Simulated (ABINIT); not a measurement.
Crystal: MgBr2.

```
Br Mg
1.0
     3.81000    0.00000    0.00000
    -1.90500    3.29956    0.00000
     0.00000    0.00000    6.26000
Br Mg
2 1
Direct
  0.66667 0.33333 0.75000
  0.33333 0.66667 0.25000
  0.00000 0.00000 0.00000
```

Base run:

| Property | Result |
| --- | --- |
| Program | ABINIT 10.8.3 (patched build) |
| Functional | LDA |
| Potentials or basis | JTH PAW LDA v2.0 |
| Cutoff | 517 eV |
| k mesh | 8 × 8 × 5 |
| Occupations | fermi-dirac, width 0.05 eV |
| Spin | no spin polarisation |

Its results: band gap on the k mesh 3.93 eV, direct; pressure -2.7 GPa; largest force 0.487 eV/Å.

Q: The run is repeated on the same cell with these changes: functional from LDA to PBEsol; potentials or basis from JTH PAW LDA v2.0 to PseudoDojo NC SR PBEsol v0.4.1 standard; cutoff from 517 eV to 1143 eV. What comes out?

A: Band gap on the k mesh 4.12 eV, direct; pressure -0.9 GPa; largest force 0.397 eV/Å.

Caveats: the cell's inner coordinates are idealised or old, which leaves forces on the atoms; this functional lacks dispersion, which binds the layers, so the pressure and a relaxed spacing across them are unreliable (some runs).

Not every run made on this cell is shown here.

Wall time of the runs with 3 atoms in the input: LDA band structure, 13 s; PBEsol band structure, 47 s. They ran on 4 MPI ranks of Intel Xeon 6975P-C (Granite Rapids). Launch command: `mpirun --bind-to none -np 4 abinit run.abi > log 2>&1`. Each time covers all that its run computed. The hosts were shared with other jobs, which can slow a run.
